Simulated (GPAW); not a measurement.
Runs of GPAW 26.7.0 on Ti2CN. It takes space group R-3m (No. 166, trigonal). The conventional cell has a = 3.027 Å, b = 3.027 Å, c = 14.867 Å, α = 90.00°, β = 90.00°, γ = 120.00°. Ti (site symmetry 3m) is surrounded by 3 C at 2.14 Å and 3 N at 2.15 Å. N (site symmetry -3m) has 6 Ti at 2.15 Å as nearest neighbours. Around C (site symmetry -3m) lie 6 Ti at 2.14 Å. The cell comes from a database or a generator and needn't be the stable form of this composition.

| task | level | potentials or basis | k mesh | cutoff (eV) | maxiter | convergence | band path | band points | gap on the mesh (eV) | pressure (GPa) | largest force (eV/Å) |
| --- | --- | --- | --- | --- | --- | --- | --- | --- | --- | --- | --- |
| single point | PBEsol | PAW data sets generated in the run's folder for this functional, pw | 10 × 10 × 10 | 800 | 150 | - | - | - | none | (a) | 0.10 |
| single point | LDA | the program's PAW data sets (release 1.2.1) made for this functional, pw | 8 × 8 × 8 | 600 | 120 | default | - | - | none | -16.4 | 0.10 |
| band structure | PBEsol | PAW data sets generated in the run's folder for this functional, pw | 7 × 7 × 7 | 800 | 150 | - | GLB1,BZGX,QFP1Z,LP | 80 | - | -6.1 | 0.07 |
| band structure | LDA | the program's PAW data sets (release 1.2.1) made for this functional, pw | 7 × 7 × 7 | 800 | 150 | - | GLB1,BZGX,QFP1Z,LP | 80 | - | (b) | 0.09 |

Alike in all rows: no spin polarisation; cell as given; smearing fermi-dirac 0.05 eV.

Estimate the missing entries.

(a) -6.0; (b) -12.6.

Caveats: the cutoff is short for stress and forces, so pressures can be off by a GPa or more (some runs); so large a pressure means that the cell lies far from this level's equilibrium, or that cutoff or potentials fall short (some runs).

A k mesh can miss the band edges.

A gap of «none» marks a metal or a gap under the smearing width.

Not every run made on this cell is shown here.

Wall-clock times with 4 atoms in the input: LDA single point, 1.9 min; LDA band structure, 4.7 min; PBEsol band structure, 4.7 min; PBEsol single point, 6.3 min. They ran on one thread of Arm Neoverse V2. This isn't a like-for-like benchmark. The hosts were shared with other jobs, which can slow a run.
